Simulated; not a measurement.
The cell is LuBi2O4Cl (started from an entry of an open crystallographic database); cell and atoms were relaxed with r2SCAN+rVV10. Space group P4/mmm (No. 123), tetragonal; conventional cell a = 3.817 Å, c = 8.844 Å, 16.11 Å³ an atom. Around Lu lie 8 O at 2.33 Å; around Bi lie 4 O at 2.21 Å and 4 Cl at 3.33 Å; around Cl lie 8 Bi at 3.33 Å; around O lie 2 Bi at 2.21 Å and 2 Lu at 2.33 Å.

The questions ask for values computed with an electronic-structure code on this geometry. (Simulation; no magnetic order is allowed.)

Question: Is there a gap with PBE, and of what kind?

Answer: With PBE the valence top lies at M and the conduction bottom at Γ, 1.32 eV higher; the smallest vertical gap, at Γ, is 1.63 eV.

Question: What does PBE+SOC give for the gap (6×6×4 mesh)?

Answer: With PBE+SOC the valence top lies at M and the conduction bottom at Γ, 1.17 eV higher; the smallest vertical gap, at Γ, is 1.46 eV. The gap differs by -0.15 eV from PBE's.

Question: What does HSE06 give for the gap (4×4×2 mesh)?

Answer: HSE06 gives an indirect gap of 2.45 eV, from R to Γ; the least direct gap is 2.72 eV at Γ. The gap differs by +1.13 eV from PBE's.

Question: How strongly does the crystal screen a field with clamped ions (r2SCAN)?

Answer: ε∞: 5.35 along x and y, 4.80 along z. Born charges, averaged over directions: Lu +4.09, Bi +4.20, Cl -1.88, O -2.65 e.

Only the levels marked +SOC include spin-orbit coupling.

The meshes of the hybrids are coarse, so their gaps aren't converged to the digits shown.

Timing: 6 timed runs behind this (inputs of 8 atoms) took 3.9 to 69 s of wall time each (median 24 s), on 4 threads of Intel Xeon 6975P-C (Granite Rapids). Of these: PBE band structure, 3.9 s; r2SCAN+rVV10 relaxation, 30 s; HSE06 single point, 36 s. This isn't a like-for-like benchmark. The hosts were shared, so the times are rough. The program was a development build.
